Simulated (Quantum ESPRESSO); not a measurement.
# InRh (Pm-3m) in Quantum ESPRESSO: notebook, part 2 of 2

Quantum ESPRESSO 7.5. Earlier steps stand in the parts before.

## Step 4: Relaxation of cell and atoms, PBEsol, target pressure 5 GPa, at which the enthalpy is minimised

pw.in reads:

```
&CONTROL
  calculation = 'vc-relax'
  prefix = 'pwscf'
  outdir = './tmp'
  pseudo_dir = './pseudo'
  tprnfor = .true.
  tstress = .true.
  disk_io = 'low'
  nstep = 40
  forc_conv_thr = 0.0004
  etot_conv_thr = 1d-05
/
&SYSTEM
  ibrav = 0
  nat = 2
  ntyp = 2
  ecutwfc = 64
  ecutrho = 515
  nbnd = 21
  occupations = 'smearing'
  smearing = 'fd'
  degauss = 0.00367493
/
&ELECTRONS
  conv_thr = 4d-10
  electron_maxstep = 120
  mixing_beta = 0.5
/
&IONS
  ion_dynamics = 'bfgs'
/
&CELL
  cell_dynamics = 'bfgs'
  press = 50
  press_conv_thr = 0.3
/
ATOMIC_SPECIES
In   114.8180 in_pbesol_v1.4.uspp.F.UPF
Rh   102.9055 rh_pbesol_v1.4.uspp.F.UPF
CELL_PARAMETERS bohr
   6.0395646943    0.0000000000    0.0000000000
   0.0000000000    6.0395646943    0.0000000000
   0.0000000000    0.0000000000    6.0395646943
ATOMIC_POSITIONS bohr
In     3.0197823472    3.0197823472    3.0197823472
Rh     0.0000000000    0.0000000000    0.0000000000
K_POINTS automatic
8 8 8 0 0 0
```

Potentials or basis: GBRV 1.5 PBEsol.

Started as:

```
> OMP_NUM_THREADS=1 mpirun -n 2 pw.x -nk 2 -in pw.in > pw.out
```

pw.out:

```text
This program is part of the open-source Quantum ESPRESSO suite
     for quantum simulation of materials; please cite
[... 6 lines left out ...]
     using ibrav=0 with symmetry is DISCOURAGED, use correct ibrav instead

     K-points division:     npool     =       2
     Subspace diagonalization in iterative solution of the eigenvalue problem:
     a serial algorithm will be used

     G-vector sticks info
     --------------------
     sticks:   dense  smooth     PW     G-vecs:    dense   smooth      PW
     Sum        1481     749    233                43507    15275    2601

     Using Slab Decomposition

     bravais-lattice index     =            0
     lattice parameter (alat)  =       6.0396  a.u.
     unit-cell volume          =     220.3012 (a.u.)^3
     number of atoms/cell      =            2
     number of atomic types    =            2
     number of electrons       =        28.00
     number of Kohn-Sham states=           21
     kinetic-energy cutoff     =      64.0000  Ry
     charge density cutoff     =     515.0000  Ry
     scf convergence threshold =      4.0E-10
     mixing beta               =       0.5000
     number of iterations used =            8  plain     mixing
     energy convergence thresh.=      1.0E-05
     force convergence thresh. =      4.0E-04
     press convergence thresh. =      3.0E-01
     Exchange-correlation= SLA  PW   PSX  PSC
                           (   1   4  10   8   0   0   0)
     nstep                     =           40

     celldm(1)=   6.039565  celldm(2)=   0.000000  celldm(3)=   0.000000
     celldm(4)=   0.000000  celldm(5)=   0.000000  celldm(6)=   0.000000

     crystal axes: (cart. coord. in units of alat)
               a(1) = (   1.000000   0.000000   0.000000 )
               a(2) = (   0.000000   1.000000   0.000000 )
               a(3) = (   0.000000   0.000000   1.000000 )

     reciprocal axes: (cart. coord. in units 2 pi/alat)
               b(1) = (  1.000000  0.000000  0.000000 )
               b(2) = (  0.000000  1.000000  0.000000 )
               b(3) = (  0.000000  0.000000  1.000000 )

     PseudoPot. # 1 for In read from file:
     in_pbesol_v1.4.uspp.F.UPF
     Pseudo is Ultrasoft + core correction, Zval = 13.0
     Generated by new atomic code, or converted to UPF format
     Using radial grid of  889 points,  6 beta functions with:
                l(1) =   0
                l(2) =   0
                l(3) =   1
                l(4) =   1
                l(5) =   2
                l(6) =   2
     Q(r) pseudized with  6 coefficients,  rinner =    1.400   1.400   1.400
                                                       1.400   1.400
[... 1451 lines left out ...]
     celldm(4)=   0.000000  celldm(5)=   0.000000  celldm(6)=   0.000000

     crystal axes: (cart. coord. in units of alat)
               a(1) = (   0.985975   0.000000   0.000000 )
               a(2) = (   0.000000   0.985975   0.000000 )
               a(3) = (   0.000000   0.000000   0.985975 )

     reciprocal axes: (cart. coord. in units 2 pi/alat)
               b(1) = (  1.014225  0.000000  0.000000 )
               b(2) = (  0.000000  1.014225  0.000000 )
               b(3) = (  0.000000  0.000000  1.014225 )

     PseudoPot. # 1 for In read from file:
     in_pbesol_v1.4.uspp.F.UPF
     Pseudo is Ultrasoft + core correction, Zval = 13.0
     Generated by new atomic code, or converted to UPF format
     Using radial grid of  889 points,  6 beta functions with:
                l(1) =   0
                l(2) =   0
                l(3) =   1
                l(4) =   1
                l(5) =   2
                l(6) =   2
     Q(r) pseudized with  6 coefficients,  rinner =    1.400   1.400   1.400
                                                       1.400   1.400

     PseudoPot. # 2 for Rh read from file:
     rh_pbesol_v1.4.uspp.F.UPF
     Pseudo is Ultrasoft + core correction, Zval = 15.0
     Generated by new atomic code, or converted to UPF format
     Using radial grid of  969 points,  7 beta functions with:
                l(1) =   0
                l(2) =   0
                l(3) =   1
                l(4) =   1
                l(5) =   2
                l(6) =   2
                l(7) =   2
     Q(r) pseudized with  8 coefficients,  rinner =    1.200   1.200   1.200
                                                       1.200   1.200

     atomic species   valence    mass     pseudopotential
     In               13.00   114.81800     In( 1.00)
     Rh               15.00   102.90550     Rh( 1.00)

     48 Sym. Ops., with inversion, found

   Cartesian axes

     site n.     atom                  positions (alat units)
         1        In     tau(   1) = (   0.4929873   0.4929873   0.4929873  )
         2        Rh     tau(   2) = (   0.0000000   0.0000000   0.0000000  )

     number of k points=    35  Fermi-Dirac smearing, width (Ry)=  0.0037
                       cart. coord. in units 2pi/alat
        k(    1) = (   0.0000000   0.0000000   0.0000000), wk =   0.0039062
        k(    2) = (   0.0000000   0.0000000   0.1267781), wk =   0.0234375
        k(    3) = (   0.0000000   0.0000000   0.2535562), wk =   0.0234375
        k(    4) = (   0.0000000   0.0000000   0.3803343), wk =   0.0234375
        k(    5) = (   0.0000000   0.0000000  -0.5071124), wk =   0.0117188
        k(    6) = (   0.0000000   0.1267781   0.1267781), wk =   0.0468750
[... 27 lines left out ...]
        k(   34) = (   0.3803343  -0.5071124  -0.5071124), wk =   0.0234375
        k(   35) = (  -0.5071124  -0.5071124  -0.5071124), wk =   0.0039062

     Dense  grid:    41851 G-vectors     FFT dimensions: (  45,  45,  45)

     Smooth grid:    14531 G-vectors     FFT dimensions: (  32,  32,  32)

     Initial potential from superposition of free atoms

     starting charge      25.9999, renormalised to      28.0000

     negative rho (up, down):  5.671E-02 0.000E+00
     Starting wfcs are   21 randomized atomic wfcs

     Self-consistent Calculation

     iteration #  1     ecut=    64.00 Ry     beta= 0.50
     Davidson diagonalization with overlap
     c_bands:  1 eigenvalues not converged
     c_bands:  1 eigenvalues not converged
     c_bands:  1 eigenvalues not converged
     c_bands:  1 eigenvalues not converged
     ethr =  1.00E-06,  avg # of iterations = 13.2
[... 340 lines left out ...]
     negative rho (up, down):  5.357E-02 0.000E+00
          total   stress  (Ry/bohr**3)                   (kbar)     P=       51.18
   0.00034789   0.00000000   0.00000000           51.18        0.00        0.00
   0.00000000   0.00034789   0.00000000            0.00       51.18        0.00
   0.00000000   0.00000000   0.00034789            0.00        0.00       51.18

=------------------------------------------------------------------------------=
   JOB DONE.
=------------------------------------------------------------------------------=
```

What came out:

```
Free energy                                            : -4141.7856 eV
Relaxed volume                                         : 15.65 Å³/atom
Relaxed cell                                           : a = 3.151 Å, b = 3.151 Å, c = 3.151 Å, α = 90.00°, β = 90.00°, γ = 90.00°
Space group after relaxing (to 0.05 Å)                 : Pm-3m (No. 221)
Energy change on relaxing (the enthalpy is what falls) : +4.1 meV/atom
Ionic steps                                            : 4
Pressure after relaxing                                : 5.1 GPa
Band gap on the k mesh                                 : none (metal or under the smearing width)
```

The path:
| step | energy change (eV) | largest force (eV/Å) | pressure (GPa) | volume (Å³) |
| --- | --- | --- | --- | --- |
| 1 | 0.0000 | 0.0000 | -2.70 | 32.65 |
| 2 | 0.0056 | 0.0000 | 4.42 | 31.38 |
| 3 | 0.0086 | 0.0000 | 5.06 | 31.28 |
| 4 | 0.0083 | 0.0000 | 5.00 | 31.29 |

Final structure:
```cif
data_structure
_symmetry_space_group_name_H-M 'P 1'
_symmetry_Int_Tables_number 1
_cell_length_a 3.1512
_cell_length_b 3.1512
_cell_length_c 3.1512
_cell_angle_alpha 90.000
_cell_angle_beta 90.000
_cell_angle_gamma 90.000
_cell_volume 31.29
loop_
_atom_site_label
_atom_site_type_symbol
_atom_site_fract_x
_atom_site_fract_y
_atom_site_fract_z
_atom_site_occupancy
In1 In 0.50000 0.50000 0.50000 1
Rh1 Rh 0.00000 0.00000 0.00000 1
```

Levels at points of the mesh, in eV from the Fermi level:
| k point | band 11 | band 12 | band 13 | band 14 | band 15 | band 16 | band 17 | band 18 |
| --- | --- | --- | --- | --- | --- | --- | --- | --- |
| (0.00, 0.00, 0.00) | -3.62 | -1.31 | -1.31 | -1.31 | 4.61 | 4.61 | 4.61 | 11.47 |
| (0.00, 0.00, -0.50) | -3.69 | -2.84 | -2.84 | -1.46 | 0.03 | 10.42 | 11.14 | 11.14 |
| (0.00, -0.50, -0.50) | -2.55 | -2.55 | -1.89 | -1.89 | -0.57 | 3.18 | 3.82 | 10.30 |
| (-0.50, -0.50, -0.50) | -5.11 | -0.50 | -0.50 | 0.43 | 4.39 | 4.39 | 4.39 | 5.87 |

## Step 5: Relaxation of cell and atoms, PBEsol, target pressure 10 GPa, at which the enthalpy is minimised

Changes to pw.in since step 4:

```diff
@@ -33,3 +33,3 @@
   cell_dynamics = 'bfgs'
-  press = 50
+  press = 100
   press_conv_thr = 0.3
```

Started as:

```
> OMP_NUM_THREADS=1 mpirun -n 2 pw.x -nk 2 -in pw.in > pw.out
```

It converged, with:

| Property | Result |
| --- | --- |
| Free energy | -4141.7463 eV |
| Relaxed volume | 15.29 Å³/atom |
| Relaxed cell | a = 3.127 Å, b = 3.127 Å, c = 3.127 Å, α = 90.00°, β = 90.00°, γ = 90.00° |
| Space group after relaxing (to 0.05 Å) | Pm-3m (No. 221) |
| Energy change on relaxing (the enthalpy is what falls) | +20.9 meV/atom |
| Ionic steps | 3 |
| Pressure after relaxing | 10.2 GPa |
| Band gap on the k mesh | none (metal or under the smearing width) |

Step by step:
```
step  energy change (eV)  largest force (eV/Å)  pressure (GPa)  volume (Å³)
   1              0.0000                0.0000           -2.70        32.65
   2              0.0414                0.0000            9.96        30.58
   3              0.0417                0.0000           10.00        30.57
```

Final structure:
```
In Rh
1.0
     3.12681    0.00000    0.00000
     0.00000    3.12681    0.00000
     0.00000    0.00000    3.12681
In Rh
1 1
Direct
  0.50000 0.50000 0.50000
  0.00000 0.00000 0.00000
```

Levels at points of the mesh, in eV from the Fermi level:
```
              k point  band 12  band 13  band 14  band 15  band 16  band 17
   (0.00, 0.00, 0.00)    -1.35    -1.35    -1.35     4.66     4.66     4.66
  (0.00, 0.00, -0.50)    -2.94    -2.94    -1.52     0.03    10.51    11.38
 (0.00, -0.50, -0.50)    -2.64    -1.95    -1.95    -0.59     3.33     3.95
(-0.50, -0.50, -0.50)    -0.52    -0.52     0.53     4.45     4.45     4.45
```

## Step 6: Summary

```csv
cell,gap on the mesh (eV),pressure (GPa)
relaxed to 0.3 kbar,none,0.1
relaxed to 2 GPa,none,2.1
relaxed to 5 GPa,none,5.1
relaxed to 10 GPa,none,10.2
```

Alike in all rows: task relaxation of cell and atoms; level PBEsol; potentials or basis GBRV 1.5 PBEsol; no spin polarisation; k mesh 8 × 8 × 8; cutoff (eV) 871; smearing fermi-dirac 0.05 eV.

Absolute energies hang on the potentials; compare differences alone.
